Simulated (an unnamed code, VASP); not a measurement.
EuS in VASP and in the unnamed code

File INCAR:

```
ALGO     = Normal         # electronic algorithm
EDIFF    = 1E-6           # SCF threshold, eV
ENCUT    = 520            # plane-wave cutoff, eV
GGA      = PE             # functional
ISIF     = 2              # what is computed and relaxed
ISMEAR   = 0              # smearing method
ISPIN    = 2              # spin polarisation
LASPH    = True           # aspherical terms in the spheres
LCHARG   = True           # write CHGCAR
LELF     = True           # ELF
LMAXMIX  = 6              # l up to which the mixer works
LORBIT   = 11             # projections on sites
LREAL    = False          # projectors in reciprocal space
LVHAR    = True         
LWAVE    = False          # write WAVECAR
MAGMOM   = 7 0            # initial moments
NBANDS   = 22             # bands
NELM     = 120            # most SCF steps
PREC     = Accurate       # precision mode
SIGMA    = 0.026000000000000002 # smearing width, eV
```

The input KPOINTS:

```
k-points
0
Gamma
  8 8 8
```

The input POSCAR:

```
EuS
1.0
    0.0000000000      2.9785000000      2.9785000000
    2.9785000000      0.0000000000      2.9785000000
    2.9785000000      2.9785000000      0.0000000000
Eu S
1 1
Direct
    0.0000000000      0.0000000000      0.0000000000
    0.5000000000      0.5000000000      0.5000000000
```

File input.yaml:

```yaml
crystal:
  lattice:
    - [0.0, 2.9785, 2.9785]
    - [2.9785, 0.0, 2.9785]
    - [2.9785, 2.9785, 0.0]
  atoms:
    - { symbol: Eu, position: [0.0, 0.0, 0.0], spin: 7.0 }
    - { symbol: S, position: [0.5, 0.5, 0.5] }
hamiltonian:
  xc: pbe
  pseudopotentials: { kind: paw }
magnetization:
  spin_polarized: true
kpoints:
  mp_grid: { grid: [8, 8, 8] }
scf:
  occupations: { method: gaussian, width: 0.026 }
output:
  forces: true
  stress: true
  eigenvalues: true
```

Alike in both runs: task single point; functional PBE; k mesh 8 × 8 × 8; occupations gaussian, width 0.026 eV; collinear spin, ferromagnetic start.

|  | VASP | unnamed code |
| --- | --- | --- |
| version | VASP 6.6.1 | unnamed code |
| potentials or method | VASP PAW PBE potentials, release 64 (Eu, S) | unnamed-code PAW |
| plane-wave cutoff (eV) | 520 | 420 |
| valence electrons in the cell | 23 | 23 |

VASP gave:

```
gap on the k mesh at the Fermi level (eV)                     : none
pressure (GPa)                                                : -2.8
net moment per atom (μB)                                      : 3.49
size of the moment on the site where the two differ most (μB) : 6.59
```

Q: Which values does the unnamed code return?

A: gap on the k mesh at the Fermi level (eV): none; pressure (GPa): -2.5; net moment per atom (μB): 3.49; size of the moment on the site where the two differ most (μB): 6.76.

Site moments also hang on the region over which each program counts them. A gap of «none» marks a metal or a gap that the smearing closes.

Caveats: spin-orbit coupling is left out, which moves the levels of the heavy elements; a cell with one magnetic atom can't hold antiferromagnetic order, which such compounds often take; without U or exact exchange the f levels are misplaced, which can close gaps and shift moments and volumes. With open d or f shells a metallic result of PBE can be an artefact of self-interaction; +U or a hybrid may open a gap. The state reached can hang on the start; a lower one may exist.

Cost of the runs:

|  | VASP | unnamed code |
| --- | --- | --- |
| wall time | not given | 2.8 s |
| run on | 1 core | 2 threads |
| processor | Intel Xeon 6975P-C (Granite Rapids) | Arm Neoverse V2 |
| launch command | `mpirun -np 1 vasp_std > vasp.out` | `dft run input.yaml --threads 2 --pin off --max-ram 5632MiB --backend cpu --events-out ev --progress --plain --runs-dir out` |

Each time is that of a single run on a host shared with other jobs, which can slow it. A time includes anything else that the run computed. The unnamed code was a development build.
